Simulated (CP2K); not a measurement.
**Pa in CP2K: the effect of functional**

The system is Pa.

```
Pa
1.0
     3.21309    0.00000    0.00000
    -1.58154    2.79691    0.00000
    -0.81577   -1.39845    2.77539
Pa
1
Cartesian
  0.0000 0.0000 0.0000
```

Alike in all runs:

```yaml
Program: CP2K 2026.2
Task: single point
Potentials_or_basis: GTH_POTENTIALS Pa GTH-PBE-q13; DZVP-MOLOPT-SR-GTH basis
Density_cutoff: 9184 eV
k_mesh: 11 × 11 × 11
Occupations: fermi-dirac, width 0.05 eV
Spin: no spin polarisation
```

Question: One run gave: pressure -5.0 GPa. Which functional did it use?
A. LDA
B. optB88-vdW
C. rev-vdW-DF2
D. RPBE
E. PBEsol

Answer: A.

| functional | pressure (GPa) |
| --- | --- |
| LDA | -5.0 |
| PBEsol | -3.4 |
| RPBE | 3.6 |
| optB88-vdW | 5.2 |
| rev-vdW-DF2 | 1.5 |
| HLE17 | -10.5 |

Caveats: the potentials were made for another functional, which shifts forces and pressure; the basis of atomic orbitals isn't converged, which shifts pressures, moduli and gaps; the potentials were made for a functional far from this one (some runs).

Runs at the PBE level aren't shown here.

Wall-clock times: LDA single point, 2.8 min; RPBE single point, 2.9 min; PBEsol single point, 2.9 min; rev-vdW-DF2 single point, 3.1 min; optB88-vdW single point, 3.4 min; HLE17 single point, 6.2 min. They ran on 4 threads of AMD EPYC 9R45 (Zen 5). This isn't a like-for-like benchmark. The hosts were shared, so the times are rough.
